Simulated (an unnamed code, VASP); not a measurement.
One calculation of Ba2TiO4, two programs

INCAR

```
PREC = Accurate ; ENCUT = 520
EDIFF = 1E-7 ; ISMEAR = -1
SIGMA = 0.05 ; LREAL = F
LASPH = T ; NELM = 60
ALGO = Normal ; ISIF = 2
LWAVE = F ; LCHARG = F
GGA = PE ; NBANDS = 37
```

KPOINTS

```
Automatic mesh
0
Gamma
  7 7 3
```

POSCAR

```
Ba2TiO4
1.0
    4.0601522984      0.0000000000      0.0000000000
    0.0000000000      4.0601522984      0.0000000000
    0.0000000000      0.0000000000      8.9605114450
Ba Ti O
2 1 4
Direct
    0.0000000000      0.0000000000      0.2744290000
    0.0000000000      0.0000000000      0.7255710000
    0.5000000000      0.5000000000      0.5000000000
    0.5000000000      0.0000000000      0.5000000000
    0.5000000000      0.5000000000      0.2733830000
    0.5000000000      0.5000000000      0.7266170000
    0.0000000000      0.5000000000      0.5000000000
```

Contents of input.yaml:

```yaml
crystal:
  lattice:
    - [4.0601522984, 0.0, 0.0]
    - [0.0, 4.0601522984, 0.0]
    - [0.0, 0.0, 8.960511445]
  atoms:
    - { symbol: Ba, position: [0.0, 0.0, 0.274429] }
    - { symbol: Ba, position: [0.0, 0.0, 0.725571] }
    - { symbol: Ti, position: [0.5, 0.5, 0.5] }
    - { symbol: O, position: [0.5, 0.0, 0.5] }
    - { symbol: O, position: [0.5, 0.5, 0.273383] }
    - { symbol: O, position: [0.5, 0.5, 0.726617] }
    - { symbol: O, position: [0.0, 0.5, 0.5] }
hamiltonian:
  xc: pbe
  pseudopotentials: { kind: paw }
kpoints:
  mp_grid: { grid: [7, 7, 3] }
scf:
  occupations: { method: fermi_dirac, width: 0.05 }
output:
  forces: true
  stress: true
  eigenvalues: true
```

Change from the starting cell: volume scaled by 1.06.

Alike in both runs: task single point; functional PBE; k mesh 7 × 7 × 3; occupations fermi-dirac, width 0.05 eV; no spin polarisation.

|  | VASP | unnamed code |
| --- | --- | --- |
| version | VASP 6.6.1 | unnamed code |
| potentials or method | VASP PAW PBE potentials, release 64 (Ba_sv, Ti_sv, O) | unnamed-code PAW |
| plane-wave cutoff (eV) | 520 | 420 |
| valence electrons in the cell | 56 | 56 |

The unnamed code gave:

```
gap on the k mesh at the Fermi level (eV)       : 1.85
least direct gap on the mesh (eV)               : 1.93
pressure (GPa)                                  : -5.9
largest component of the traceless stress (GPa) : 1.11
rms of the force components (eV/Å)              : 0.272
```

Q: What did VASP give for the same quantities?

A: gap on the k mesh at the Fermi level (eV): 1.83; least direct gap on the mesh (eV): 1.89; pressure (GPa): -4.9; largest component of the traceless stress (GPa): 0.84; rms of the force components (eV/Å): 0.231.

Atom by atom the forces differ by 0.044 eV/Å (rms over components).

Caveats: spin-orbit coupling is left out, which moves the levels of the heavy elements; an odd mesh through Γ misses points on the zone boundary, where band edges often lie (VASP); odd divisions of the mesh miss points on the zone boundary, where band edges often lie, so the gap on the mesh can be too wide (unnamed code); the pressure holds a Pulay correction of +0.3 GPa for the finite cutoff (unnamed code).

Time and hardware:

|  | VASP | unnamed code |
| --- | --- | --- |
| wall time | not given | 1.2 s |
| run on | 1 core | 4 threads |
| processor | Intel Xeon Platinum 8259CL (Skylake/Cascade Lake) | Intel Xeon Platinum 8488C (Sapphire Rapids) |
| launch command | `mpirun -np 1 vasp_std > vasp.out` | `dft run input.yaml --threads 4 --pin off --max-ram 10240MiB --backend cpu --events-out ev --progress --plain --runs-dir out` |

Each run was timed once on a host shared with other jobs, which can slow it. A run may also have computed things that aren't shown. The unnamed code was a development build. These times show the scale of the cost.
